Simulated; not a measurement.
Stress against strain in YB₂

```
CELL_PARAMETERS angstrom
3.30420 0.00000 0.00000
-1.65210 2.86152 0.00000
0.00000 0.00000 3.84650
ATOMIC_POSITIONS crystal
Y 0.00000 0.00000 0.00000
B 0.33333 0.66667 0.50000
B 0.66667 0.33333 0.50000
```

Atoms are numbered in the order listed.

The geometry is COD entry 1510853, unchecked; take it as a test cell.

Spin polarisation is left out, and whether a magnetic state lies lower isn't shown here.

Computed with DFT, PBEsol, all-electron LAPW, scalar-relativistic.

Numerical set-up: a Γ-centred 11×11×9 k mesh, Fermi–Dirac smearing of 0.03 eV, basis error target 1 meV/atom, no spin polarisation.

The strain is applied along the Cartesian axes of the cell as listed (the other components stay zero). Fractional coordinates are held (clamped ions).

σ is the change of stress from the unstrained cell, whose pressure is -4.05 GPa (positive in compression); in σ tension is positive, so slopes are stress–strain coefficients at that pressure. In a metal the k mesh adds noise.

Only quantities that a quadratic follows smoothly over the whole series are listed; rougher ones are left out.

```csv
εzz,σzz (GPa),σxx (GPa)
-0.0200,-7.07,-1.47
-0.0100,-3.44,-0.71
0.0000,0.00,0.00
0.0200,6.40,1.24
```

(1) Fit the series and read off the stiffness at zero strain.

(2) One run, at εzz = 0.0100, is withheld. Predict its row.

## Answers

(1) Least-squares fits y = p0 + p1 x + p2 x² to the rows give σzz (GPa): p1 = 337, p2 = -850; σxx (GPa): p1 = 67.8, p2 = -280. So C33 = 337 GPa and C13 = 68 GPa, for these axes.

(2) The fits give 3.29, 0.65; the run gave 3.27, 0.66.

Time and hardware: 5 timed runs behind this (inputs of 3 atoms) took 15 to 26 s of wall time each (median 17 s), on one thread of Arm Neoverse V1 or Arm Neoverse V2. Launch command: `dft run input.yaml --threads 1 --pin off --max-ram 4096MiB --backend cpu --events-out ev --progress --plain --runs-dir out`. The hosts were shared with other jobs. The program was a development build.
